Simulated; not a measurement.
Crystal: Si.

```
Si
1.0
     0.00000    2.72185    2.72185
     2.72185    0.00000    2.72185
     2.72185    2.72185    0.00000
Si
2
Cartesian
  2.7219 2.7219 2.7219
  4.0828 4.0828 4.0828
```

| Quantity | Value |
| --- | --- |
| Program | unnamed code |
| Task | relaxation of cell and atoms |
| Functional | BLYP |
| Potentials or basis | built-in PAW |
| Cutoff | 420 eV (not typed: the program's choice for these potentials) |
| k mesh | 8 × 8 × 8 |
| Occupations | fermi-dirac, width 0.05 eV |
| Spin | no spin polarisation |

At the start: volume 20.16 Å³/atom.

How do energy, volume and symmetry change on relaxing?

It ends after 5 steps and the volume is 21.16 Å³/atom (+5.0 %); space group Fd-3m (No. 227, to 0.05 Å).

Step by step:
```
step  energy change (eV)  largest force (eV/Å)  volume (Å³)
   1              0.0000                0.0000        40.33
   2             -0.0232                0.0000        41.76
   3             -0.0250                0.0000        42.28
   4             -0.0250                0.0000        42.33
   5             -0.0255                0.0000        42.33
```

Final structure:
```yaml
crystal:
  lattice:
    - [0.00000, 2.76610, 2.76610]
    - [2.76610, 0.00000, 2.76610]
    - [2.76610, 2.76610, 0.00000]
  atoms:
    - { symbol: Si, position: [0.50000, 0.50000, 0.50000] }
    - { symbol: Si, position: [0.75000, 0.75000, 0.75000] }
```

Caveat: the plane-wave basis is chosen anew once the cell has moved, so the energies of steps on either side of that aren't comparable; the PAW data sets come from PBE, with cores solved anew for the run's functional, which leaves a small shift of forces and pressure.

Time and hardware: the BLYP cell relaxation behind this (2 atoms in its input) needed 2.3 s on 2 threads of Arm Neoverse V1, with a peak memory of 0.28 GiB. Launch command: `dft run input.yaml --threads 2 --pin off --max-ram 5632MiB --backend cpu --events-out ev --progress --plain --runs-dir out`. The host was shared, and the program was a development build.
